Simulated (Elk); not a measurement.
# Nd under changes of volume

One of the cells (36.059 Å³/atom); the others are scaled copies at fixed shape and fractional positions:

```
Nd
1.0
     0.00000    2.62217    2.62217
     2.62217    0.00000    2.62217
     2.62217    2.62217    0.00000
Nd
1
Direct
  0.00000 0.00000 0.00000
```

This isn't the form of Nd at room conditions, which is double hcp.

| Quantity | Value |
| --- | --- |
| Program | Elk 11.2.3 (patched build) |
| Functional | PBE |
| Potentials or basis | APW+lo converged |
| rgkmax | 10 |
| k mesh | 9 × 9 × 9 |
| Occupations | fermi-dirac, width 0.05 eV |
| Spin | collinear spin, ferromagnetic start |
| Seed fields in the spheres | [3.0] a.u. |

| volume (Å³/atom) | energy over the lowest point (meV/atom) | moment (μB per cell) |
| --- | --- | --- |
| 33.231 | 2.80 | 4.10 |
| 33.938 | 0.72 | 4.16 |
| 34.645 | 0.00 | 4.20 |
| 36.059 | ? | ? |
| 36.766 | 7.86 | 4.26 |
| 37.473 | 13.68 | 4.28 |

Problem. What does the run at 36.059 Å³/atom give?

Solution. Energy over the lowest point 3.70 meV/atom; moment 4.24 μB per cell.

Worked out: A Birch-Murnaghan fit of order 3 (a polynomial in V^(-2/3)) to the other rows has its minimum at 34.57 Å³/atom with B0 = V·E''(V) = 17.6 GPa (rough, since the energies scatter). It gives 3.61 meV/atom at 36.059 Å³/atom, against the run's 3.70. A parabola through the other rows of the moment, of slope 0.0272 μB per Å³/atom there, gives 4.25 μB, against the run's 4.24.

Energies are extrapolated to zero smearing.

Caveats: no other magnetic states were tried; the magnetic or orbital state may not be the lowest.

Run times: 6 timed runs behind this (PBE equation of state) needed 33 to 36 s of wall time each (median 35 s), on 4 threads of Arm Neoverse V2. Launch command: `OMP_NUM_THREADS=4 elk`. The hosts were shared with other jobs.
